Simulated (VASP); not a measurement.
# MgSiN2 (Pna2_1) in VASP: a series of runs

The runs below take MgSiN2 through relaxation of cell and atoms, with PBE.

All numbers are computed with VASP 6.6.1; they aren't measurements. Logs are shortened: lines on timing, memory, paths and dates and some standing lists are left out, and cuts for length are marked.

## Step 1: Starting point

The structure is orthorhombic, space group Pna2_1 (No. 33). The conventional cell has a = 5.271 Å, b = 6.469 Å, c = 4.984 Å, α = 90.00°, β = 90.00°, γ = 90.00°. Mg (site symmetry 1) has 4 N at 2.06 to 2.13 Å as nearest neighbours. Si (site symmetry 1) has 4 N at 1.73 to 1.77 Å as nearest neighbours. Around N (site symmetry 1) lie 2 Si at 1.73 to 1.74 Å. Around N (site symmetry 1) lie 2 Si at 1.76 to 1.77 Å.

## Step 2: Relaxation of cell and atoms, PBE

INCAR

```
SYSTEM = MgSiN2
PREC = Accurate
ENCUT = 600
EDIFF = 1E-6
ISMEAR = 0
SIGMA = 0.03
LREAL = .False.
LASPH = .True.
NELM = 80
ALGO = Normal
ISIF = 3
LWAVE = .False.
LCHARG = .False.
GGA = PE
IBRION = 2
NSW = 90
EDIFFG = -0.01
LUSENCCL = .False.
```

KPOINTS

```
regular mesh
0
Gamma
  6 4 6
  0 0 0
```

POSCAR

```
MgSiN2
1.0
    5.2707800000      0.0000000000      0.0000000000
    0.0000000000      6.4691600000      0.0000000000
    0.0000000000      0.0000000000      4.9840100000
Mg Si N
4 4 8
Direct
    0.0844800000      0.6225500000      0.9866000000
    0.9155200000      0.3774500000      0.4866000000
    0.4155200000      0.1225500000      0.4866000000
    0.5844800000      0.8774500000      0.9866000000
    0.0693000000      0.1249000000      0.0000000000
    0.9307000000      0.8751000000      0.5000000000
    0.4307000000      0.6249000000      0.5000000000
    0.5693000000      0.3751000000      0.0000000000
    0.0485500000      0.0956200000      0.3472000000
    0.9514500000      0.9043800000      0.8472000000
    0.4514500000      0.5956200000      0.8472000000
    0.5485500000      0.4043800000      0.3472000000
    0.1085900000      0.6552700000      0.4102000000
    0.8914100000      0.3447300000      0.9102000000
    0.3914100000      0.1552700000      0.9102000000
    0.6085900000      0.8447300000      0.4102000000
```

Potentials or basis: VASP PAW PBE potentials, release 64 (Mg, Si, N).

On the command line:

```bash
$ cat potpaw_PBE.64/Mg/POTCAR potpaw_PBE.64/Si/POTCAR potpaw_PBE.64/N/POTCAR > POTCAR
$ mpirun -np 1 vasp_std > vasp.out
```

OUTCAR:

```text
SYSTEM = MgSiN2
   PREC = Accurate
   ENCUT = 600
   EDIFF = 1E-6
   ISMEAR = 0
   LREAL = .False.
   LASPH = .True.
   NELM = 80
   ISIF = 3
   GGA = PE
   IBRION = 2
   NSW = 90
   EDIFFG = -0.01

 ion  position               nearest neighbor table
   1  0.084  0.623  0.987-  11 2.06  10 2.07  14 2.10  13 2.13   8 3.02   6 3.03   7 3.04   2 3.09
                             2 3.09   4 3.11   4 3.11   6 3.14   7 3.14   8 3.15   5 3.22   5 3.25
   2  0.916  0.377  0.487-  12 2.06   9 2.07  13 2.10  14 2.13   7 3.02   5 3.03   8 3.04   1 3.09
                             1 3.09   3 3.11   3 3.11   5 3.14   8 3.14   7 3.15   6 3.22   6 3.25
   3  0.416  0.123  0.487-   9 2.06  12 2.07  16 2.10  15 2.13   6 3.02   8 3.03   5 3.04   4 3.09
                             4 3.09   2 3.11   2 3.11   8 3.14   5 3.14   6 3.15   7 3.22   7 3.25
   4  0.584  0.877  0.987-  10 2.06  11 2.07  15 2.10  16 2.13   5 3.02   7 3.03   6 3.04   3 3.09
                             3 3.09   1 3.11   1 3.11   7 3.14   6 3.14   5 3.15   8 3.22   8 3.25
   5  0.069  0.125  0.000-  10 1.73   9 1.74  14 1.76  15 1.77   4 3.02   2 3.03   3 3.04   6 3.06
                             6 3.06   8 3.09   8 3.09   2 3.14   3 3.14   4 3.15   1 3.22   1 3.25
   6  0.931  0.875  0.500-   9 1.73  10 1.74  13 1.76  16 1.77   3 3.02   1 3.03   4 3.04   5 3.06
                             5 3.06   7 3.09   7 3.09   1 3.14   4 3.14   3 3.15   2 3.22   2 3.25
   7  0.431  0.625  0.500-  12 1.73  11 1.74  16 1.76  13 1.77   2 3.02   4 3.03   1 3.04   8 3.06
                             8 3.06   6 3.09   6 3.09   4 3.14   1 3.14   2 3.15   3 3.22   3 3.25
   8  0.569  0.375  0.000-  11 1.73  12 1.74  15 1.76  14 1.77   1 3.02   3 3.03   2 3.04   7 3.06
                             7 3.06   5 3.09   5 3.09   3 3.14   2 3.14   1 3.15   4 3.22   4 3.25
   9  0.049  0.096  0.347-   6 1.73   5 1.74   3 2.06   2 2.07
  10  0.951  0.904  0.847-   5 1.73   6 1.74   4 2.06   1 2.07
  11  0.451  0.596  0.847-   8 1.73   7 1.74   1 2.06   4 2.07
  12  0.549  0.404  0.347-   7 1.73   8 1.74   2 2.06   3 2.07
  13  0.109  0.655  0.410-   6 1.76   7 1.77   2 2.10   1 2.13
  14  0.891  0.345  0.910-   5 1.76   8 1.77   1 2.10   2 2.13
  15  0.391  0.155  0.910-   8 1.76   5 1.77   4 2.10   3 2.13
  16  0.609  0.845  0.410-   7 1.76   6 1.77   3 2.10   4 2.13

  LATTYP: Found a simple orthorhombic cell.
 ALAT       =     4.9840100000
 B/A-ratio  =     1.0575380065
 C/A-ratio  =     1.2979829495

  Lattice vectors:

 A1 = (   0.0000000000,   0.0000000000,   4.9840100000)
 A2 = (   5.2707800000,   0.0000000000,   0.0000000000)
 A3 = (   0.0000000000,   6.4691600000,   0.0000000000)

Analysis of symmetry for initial positions (statically):
=====================================================================
 Subroutine PRICEL returns:
 Original cell was already a primitive cell.

 Routine SETGRP: Setting up the symmetry group for a
 simple orthorhombic supercell.

 Subroutine GETGRP returns: Found  4 space group operations
 (whereof  1 operations were pure point group operations)
 out of a pool of  8 trial point group operations.

The static configuration has the point symmetry C_1 .
 The point group associated with its full space group is C_2v.

Analysis of symmetry for dynamics (positions and initial velocities):
=====================================================================
 Subroutine PRICEL returns:
 Original cell was already a primitive cell.

 Routine SETGRP: Setting up the symmetry group for a
 simple orthorhombic supercell.

 Subroutine GETGRP returns: Found  4 space group operations
 (whereof  1 operations were pure point group operations)
 out of a pool of  8 trial point group operations.

The dynamic configuration has the point symmetry C_1 .
 The point group associated with its full space group is C_2v.

 Subroutine INISYM returns: Found  4 space group operations
 (whereof  1 operations are pure point group operations),
 and found     1 'primitive' translations

----------------------------------------------------------------------------------------

                                     Primitive cell

  volume of cell :     169.9424

  direct lattice vectors                    reciprocal lattice vectors
     5.270780000  0.000000000  0.000000000     0.189725240  0.000000000  0.000000000
     0.000000000  6.469160000  0.000000000     0.000000000  0.154579574  0.000000000
     0.000000000  0.000000000  4.984010000     0.000000000  0.000000000  0.200641652
[... 70 lines left out ...]
  0.166667  0.000000  0.000000      2.000000
  0.333333  0.000000  0.000000      2.000000
  0.500000  0.000000  0.000000      1.000000
  0.000000  0.250000  0.000000      2.000000
  0.166667  0.250000  0.000000      4.000000
[... 16 lines left out ...]
  0.333333  0.500000  0.166667      4.000000
  0.500000  0.500000  0.166667      2.000000
 [... further k-points ...]
   k-points           NKPTS =     48   k-points in BZ     NKDIM =     48   number of bands    NBANDS=     41
   number of dos      NEDOS =    301   number of ions     NIONS =     16
   total plane-waves  NPLWV =  90720
   dimension x,y,z NGX =    42 NGY =   54 NGZ =   40
   dimension x,y,z NGXF=    84 NGYF=  108 NGZF=   80
   ions per type =               4   4   8
   NGX,Y,Z   is equivalent  to a cutoff of  13.25, 13.88, 13.34 a.u.
   NGXF,Y,Z  is equivalent  to a cutoff of  26.49, 27.75, 26.68 a.u.
 SYSTEM =  MgSiN2
   PREC   = accura    normal or accurate (medium, high low for compatibility)
   ISTART =      0    job   : 0-new  1-cont  2-samecut
   ICHARG =      2    charge: 1-file 2-atom 10-const
   ISPIN  =      1    spin polarized calculation?
   LNONCOLLINEAR =      F non collinear calculations
   LSORBIT =      F    spin-orbit coupling
   LASPH  =      T    aspherical Exc in radial PAW
   ENCUT  =  600.0 eV  44.10 Ry    6.64 a.u.  10.53 12.92  9.95*2*pi/ulx,y,z
   NELM   =     80;   NELMIN=  2; NELMDL= -5     # of ELM steps
   EDIFF  = 0.1E-05   stopping-criterion for ELM
   LREAL  =      F    real-space projection
   EDIFFG = -.1E-01   stopping-criterion for IOM
   NSW    =     90    number of steps for IOM
   IBRION =      2    ionic relax: 0-MD 1-quasi-New 2-CG
   NFREE  =      1    steps in history (QN), initial steepest desc. (CG)
   ISIF   =      3    stress and relaxation
   ISYM   =      2    0-nonsym 1-usesym 2-fastsym
   POTIM  = 0.5000    time-step for ionic-motion
   TEBEG  =    0.0;   TEEND  =   0.0 temperature during run
   PSTRESS=    0.0 pullay stress
   NELECT =      64.0000    total number of electrons
   NUPDOWN=      -1.0000    fix difference up-down
   EMIN   =  10.00;   EMAX   =-10.00  energy-range for DOS
   EFERMI =   0.00;   METHOD = LEGACY
   ISMEAR =     0;   SIGMA  =   0.03  broadening in eV -4-tet -1-fermi 0-gaus
   EFERMI_NEDOS =   21; number of points for ismear=-14 and -15
   IALGO  =     38    algorithm
   IMIX   =      4    mixing-type and parameters
     AMIX     =   0.40;   BMIX     =  1.00
     AMIX_MAG =   1.60;   BMIX_MAG =  1.00
  volume/ion in A,a.u.               =      10.62        71.68
  Fermi-wavevector in a.u.,A,eV,Ry     =   1.182227  2.234085 19.016333  1.397661
  Thomas-Fermi vector in A             =   2.318485
   LORBIT       =      0    0 simple, 1 ext, 2 COOP (PROOUT), +10 PAW based schemes
   GGA     = PE    functional components
   LHFCALC =     F    Hartree Fock is set to
   AEXX    =    0.0000 exact exchange contribution
   IVDW    =     0    specifies the selected vdW correction
   LEPSILON=     F    determine dielectric tensor
   LRPA    =     F    only Hartree local field effects (RPA)
 conjugate gradient relaxation of ions
 non-spin polarized calculation
 Gauss-broadening in eV      SIGMA  =   0.03
  energy-cutoff  :      600.00
  volume of cell :      169.94
 maximum number of plane-waves:      5707
   NGX = 21   NGY = 25   NGZ = 19

--------------------------------------- Ionic step        1  -------------------------------------------

 number of electron      64.0000009 magnetization

 Free energy of the ion-electron system (eV)
  ---------------------------------------------------
  ext. energy  EPLUGINS =         0.00000000
  ---------------------------------------------------
  free energy    TOTEN  =      -113.28003402 eV

  energy without entropy =     -113.28003402  energy(sigma->0) =     -113.28003402

------------------------ aborting loop because EDIFF is reached ----------------------------------------

  FORCE on cell =-STRESS in cart. coord.  units (eV):
  Direction    XX          YY          ZZ          XY          YZ          ZX
  --------------------------------------------------------------------------------------
  -------------------------------------------------------------------------------------
  Total        3.6528922      3.6645946      4.2434139      0.0000000      0.0000000      0.0000000
  in kB       34.4386206     34.5489487     40.0059226      0.0000000      0.0000000      0.0000000
  external PRESSURE =      36.3311640 kB  Pullay stress =       0.0000000 kB
[... 131 lines left out ...]
  FREE ENERGIE OF THE ION-ELECTRON SYSTEM (eV)
  ---------------------------------------------------
  free  energy   TOTEN  =      -113.3175461198 eV

  energy  without entropy=     -113.3175461198  energy(sigma->0) =     -113.31754612

[... ionic steps 4 to 8 ...]

--------------------------------------- Ionic step        9  -------------------------------------------

 number of electron      64.0000007 magnetization

------------------------ aborting loop because EDIFF is reached ----------------------------------------
[... 95 lines left out ...]
--------------------------------------- Ionic step       11  -------------------------------------------

 number of electron      64.0000007 magnetization

 Free energy of the ion-electron system (eV)
  ---------------------------------------------------
  ext. energy  EPLUGINS =         0.00000000
  ---------------------------------------------------
  free energy    TOTEN  =      -113.32024412 eV

  energy without entropy =     -113.32024412  energy(sigma->0) =     -113.32024412

 E-fermi :   5.1339     XC(G=0): -10.6436

 val. band max:        4.9539750684   @ k =   0.0000   0.5000   0.5000
 cond. band min:       8.9512755956   @ k =   0.0000   0.0000   0.0000
 fundamental gap:      3.9973005273
 Fermi energy:         5.1339181458

 k-point     1 :       0.0000    0.0000    0.0000
  band No.  band energies     occupation
      1     -11.1583      2.00000
      2      -9.7237      2.00000
      3      -9.6007      2.00000
      4      -8.3230      2.00000
      5      -8.3116      2.00000
      6      -8.1615      2.00000
[... 1045 lines left out ...]
     40      12.0546      0.00000
     41      12.4293      0.00000

 [... further k-points ...]

------------------------ aborting loop because EDIFF is reached ----------------------------------------

  FORCE on cell =-STRESS in cart. coord.  units (eV):
  Direction    XX          YY          ZZ          XY          YZ          ZX
  --------------------------------------------------------------------------------------
  -------------------------------------------------------------------------------------
  Total        0.0250050     -0.0422091      0.0054020      0.0000000      0.0000000      0.0000000
  in kB        0.2312558     -0.3903654      0.0499596      0.0000000      0.0000000      0.0000000
  external PRESSURE =      -0.0363833 kB  Pullay stress =       0.0000000 kB
[... 31 lines left out ...]
  FREE ENERGIE OF THE ION-ELECTRON SYSTEM (eV)
  ---------------------------------------------------
  free  energy   TOTEN  =      -113.3202441152 eV

  energy  without entropy=     -113.3202441152  energy(sigma->0) =     -113.32024412

 reached required accuracy - stopping structural energy minimisation
```

Wall time 38 min (1 × NVIDIA H100 80GB with 1 thread of AMD EPYC 7R13 (Zen 3), shared host); peak memory 1.5 GiB.

What came out:

```yaml
Free_energy: -113.3202 eV
Relaxed_volume: 10.83 Å³/atom
Relaxed_cell: a = 5.307 Å, b = 6.495 Å, c = 5.026 Å, α = 90.00°, β = 90.00°, γ = 90.00°
Space_group_after_relaxing_to_0.05_Å: Pna2_1 (No. 33)
Energy_gained_by_relaxing: 2.5 meV/atom
Ionic_steps: 11
Pressure_after_relaxing: 0.0 GPa
Largest_force_after_relaxing: 0.009 eV/Å
Band_gap_on_the_k_mesh: 4.00 eV, indirect (least direct gap 4.41 eV)
```

Forces on the atoms (eV/Å):
```
Mg   0.001 -0.002  0.001
Mg  -0.001  0.002  0.001
Mg  -0.001 -0.002  0.001
Mg   0.001  0.002  0.001
Si   0.001  0.008 -0.005
Si  -0.001 -0.008 -0.005
Si  -0.001  0.008 -0.005
Si   0.001 -0.008 -0.005
N   -0.001  0.002  0.004
N    0.001 -0.002  0.004
N    0.001  0.002  0.004
N   -0.001 -0.002  0.004
N   -0.002  0.002 -0.001
N    0.002 -0.002 -0.001
N    0.002  0.002 -0.001
N   -0.002 -0.002 -0.001
```

The path:
| step | energy change (eV) | largest force (eV/Å) | pressure (GPa) | volume (Å³) |
| --- | --- | --- | --- | --- |
| 1 | 0.0000 | 0.2326 | 3.63 | 169.94 |
| 2 | -0.0033 | 0.2688 | -3.13 | 175.94 |
| 3 | -0.0375 | 0.0964 | 0.07 | 172.97 |
| 4 | -0.0393 | 0.0446 | -0.07 | 173.21 |
| 5 | -0.0393 | 0.0466 | -0.07 | 173.23 |
| 6 | -0.0399 | 0.0306 | 0.04 | 173.20 |
| 7 | -0.0399 | 0.0221 | 0.02 | 173.21 |
| 8 | -0.0401 | 0.0143 | 0.00 | 173.23 |
| 9 | -0.0402 | 0.0177 | -0.02 | 173.26 |
| 10 | -0.0402 | 0.0109 | 0.00 | 173.24 |
| 11 | -0.0402 | 0.0092 | 0.00 | 173.24 |

Final structure:
```
Mg Si N
1.0
     5.30686    0.00000    0.00000
     0.00000    6.49480    0.00000
     0.00000    0.00000    5.02622
Mg Si N
4 4 8
Direct
  0.08472 0.62283 0.98809
  0.91528 0.37717 0.48809
  0.41528 0.12283 0.48809
  0.58472 0.87717 0.98809
  0.06998 0.12540 0.99957
  0.93002 0.87460 0.49957
  0.43002 0.62540 0.49957
  0.56998 0.37460 0.99957
  0.04841 0.09544 0.34638
  0.95159 0.90456 0.84638
  0.45159 0.59544 0.84638
  0.54841 0.40456 0.34638
  0.10942 0.65546 0.40995
  0.89058 0.34454 0.90995
  0.39058 0.15546 0.90995
  0.60942 0.84454 0.40995
```

A k mesh can miss the band edges. PBE usually gives volumes a little too large and moduli too small.

## Step 3: Relaxation of cell and atoms, PBE

This run uses another cell than the first one, of 10.83 Å³/atom, 1.019 times its volume.

INCAR: that of step 2 with these lines changed.

```diff
@@ -3,3 +3,3 @@
 ENCUT = 600
-EDIFF = 1E-6
+EDIFF = 1E-7
 ISMEAR = 0
@@ -16,3 +16,3 @@
 NSW = 90
-EDIFFG = -0.01
+EDIFFG = -0.005
 LUSENCCL = .False.
```

KPOINTS is that of step 2.

POSCAR

```
MgSiN2                                  
1.0
    5.3068643654      0.0000000000      0.0000000000
    0.0000000000      6.4947969331      0.0000000000
    0.0000000000      0.0000000000      5.0262217444
  Mg              Si              N             
     4     4     8
Direct
     0.0847247286269874    0.6228310377572697    0.9880912635121035
     0.9152752713730128    0.3771689622427305    0.4880912635121035
     0.4152752713730126    0.1228310377572695    0.4880912635121035
     0.5847247286269872    0.8771689622427303    0.9880912635121035
     0.0699763578699668    0.1254014827937021    0.9995737406735509
     0.9300236421300333    0.8745985172062977    0.4995737406735508
     0.4300236421300332    0.6254014827937023    0.4995737406735508
     0.5699763578699667    0.3745985172062978    0.9995737406735509
     0.0484145425163054    0.0954393656398844    0.3463839232624153
     0.9515854574836945    0.9045606343601157    0.8463839232624153
     0.4515854574836945    0.5954393656398843    0.8463839232624153
     0.5484145425163055    0.4045606343601155    0.3463839232624153
     0.1094209500231155    0.6554620568127806    0.4099510725519375
     0.8905790499768846    0.3445379431872194    0.9099510725519373
     0.3905790499768844    0.1554620568127806    0.9099510725519373
     0.6094209500231154    0.8445379431872194    0.4099510725519375
```

Potentials or basis: VASP PAW PBE potentials, release 64 (Mg, Si, N).

On the command line:

```bash
$ cat potpaw_PBE.64/Mg/POTCAR potpaw_PBE.64/Si/POTCAR potpaw_PBE.64/N/POTCAR > POTCAR
$ mpirun -np 1 vasp_std > vasp.out
```

It took 13 min on 1 × NVIDIA H100 80GB with 1 thread of AMD EPYC 7R13 (Zen 3), shared host; peak memory 1.5 GiB.

The run converged. Its results:

- Free energy: -113.3244 eV
- Energy gained by relaxing: 0.0 meV/atom
- Ionic steps: 3
- Pressure after relaxing: 0.0 GPa
- Band gap on the k mesh: 4.00 eV, indirect (least direct gap 4.41 eV)

Forces on the atoms (eV/Å):
```
Mg   0.002 -0.001  0.001
Mg  -0.002  0.001  0.001
Mg  -0.002 -0.001  0.001
Mg   0.002  0.001  0.001
Si   0.002 -0.001  0.002
Si  -0.002  0.001  0.002
Si  -0.002 -0.001  0.002
Si   0.002  0.001  0.002
N    0.000  0.002 -0.001
N    0.000 -0.002 -0.001
N    0.000  0.002 -0.001
N    0.000 -0.002 -0.001
N    0.001 -0.002 -0.002
N   -0.001  0.002 -0.002
N   -0.001 -0.002 -0.002
N    0.001  0.002 -0.002
```

Final structure:
```cif
data_structure
_symmetry_space_group_name_H-M 'P 1'
_symmetry_Int_Tables_number 1
_cell_length_a 5.3070
_cell_length_b 6.4941
_cell_length_c 5.0261
_cell_angle_alpha 90.000
_cell_angle_beta 90.000
_cell_angle_gamma 90.000
_cell_volume 173.22
loop_
_atom_site_label
_atom_site_type_symbol
_atom_site_fract_x
_atom_site_fract_y
_atom_site_fract_z
_atom_site_occupancy
Mg1 Mg 0.08473 0.62282 0.98810 1
Mg2 Mg 0.91527 0.37718 0.48810 1
Mg3 Mg 0.41527 0.12282 0.48810 1
Mg4 Mg 0.58473 0.87718 0.98810 1
Si1 Si 0.06998 0.12544 0.99954 1
Si2 Si 0.93002 0.87456 0.49954 1
Si3 Si 0.43002 0.62544 0.49954 1
Si4 Si 0.56998 0.37456 0.99954 1
N1 N 0.04841 0.09545 0.34641 1
N2 N 0.95159 0.90455 0.84641 1
N3 N 0.45159 0.59545 0.84641 1
N4 N 0.54841 0.40455 0.34641 1
N5 N 0.10941 0.65547 0.40995 1
N6 N 0.89059 0.34453 0.90995 1
N7 N 0.39059 0.15547 0.90995 1
N8 N 0.60941 0.84453 0.40995 1
```

Levels at points of the mesh, in eV from the valence-band top:
| k point | band 30 | band 31 | band 32 | band 33 | band 34 | band 35 |
| --- | --- | --- | --- | --- | --- | --- |
| (0.00, 0.00, 0.00) | -0.55 | -0.49 | -0.41 | 4.00 | 5.39 | 5.55 |
| (0.50, 0.00, 0.00) | -0.44 | -0.40 | -0.40 | 5.13 | 5.13 | 6.02 |
| (0.00, 0.50, 0.00) | -0.76 | -0.75 | -0.75 | 5.15 | 5.15 | 5.69 |
| (0.50, 0.50, 0.00) | -0.64 | -0.38 | -0.38 | 6.12 | 6.12 | 6.34 |
| (0.00, 0.00, 0.50) | -0.67 | -0.42 | -0.42 | 5.29 | 5.29 | 5.80 |
| (0.50, 0.00, 0.50) | -0.46 | -0.46 | -0.46 | 5.34 | 5.34 | 5.34 |
| (0.00, 0.50, 0.50) | -0.76 | 0.00 | 0.00 | 5.90 | 5.90 | 6.42 |
| (0.50, 0.50, 0.50) | -0.41 | -0.37 | -0.37 | 5.39 | 5.39 | 6.17 |

A k mesh can miss the band edges. A hybrid or GW would open this gap; PBE tends to underestimate it.
